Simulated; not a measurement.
**Which way does SiO2 + HfS2 ⇌ SiS2 + HfO2 run?**

Plane-wave DFT with scalar-relativistic PAW potentials, cutoff 420 eV, Γ-centred meshes chosen by cell and gap, Gaussian smearing with energies taken to zero width. Every cell was relaxed (cell and atoms) in a run of its own, within the symmetry of its start. Functional: PBE+D3(BJ).

Total energies hold large constants for each element; a whole number of eV per atom of each element is taken off below, which cancels in a balanced reaction.

```tsv
compound	lowest structure computed	structures tried	V (Å³/atom)	gap on mesh (eV)	E (eV per formula unit, common shift removed)
SiO2	P3_221	4	12.62	5.83	-8.4873
HfS2	P-3m1	1	21.66	0.85	-6.1643
SiS2	P2_1/c	3	22.39	2.97	-2.6501
HfO2	P2_1/c	4	11.63	4.04	-11.3457
```

Work out the reaction energy at 0 K.

ΔE = E(SiS2) + E(HfO2) − E(SiO2) − E(HfS2) = 0.656 eV, or 63 kJ per mole of reaction (109 meV/atom). The left side is lower: Si takes O and Hf takes S. Pauling's electronegativities (Hf 1.3, Si 1.9; O 3.44, S 2.58) would pair Hf with O, the most ionic bond; the result goes the other way, so matching of sizes, lattice energies or covalent bonding outweigh it. All four are computed as solids; where they are solids at ordinary conditions entropy changes little. A lower structure that wasn't tried would shift the value, and mixed crystals may lie lower than either side.

Spin-orbit coupling is left out, which matters for the bands of heavy elements.

Timing: 4 timed runs behind this (PBE+D3(BJ) cell relaxation; inputs of 3 to 12 atoms) took 43 s to 2 min of wall time each, on 1 to 8 threads of various Arm Neoverse and Intel Xeon processors (where recorded). Launch command of the longest: `dft run input.yaml --threads 8 --pin off --max-ram 20480MiB --backend cpu --events-out ev --progress --plain --runs-dir out`. Some hosts were shared, and the program was a development build.
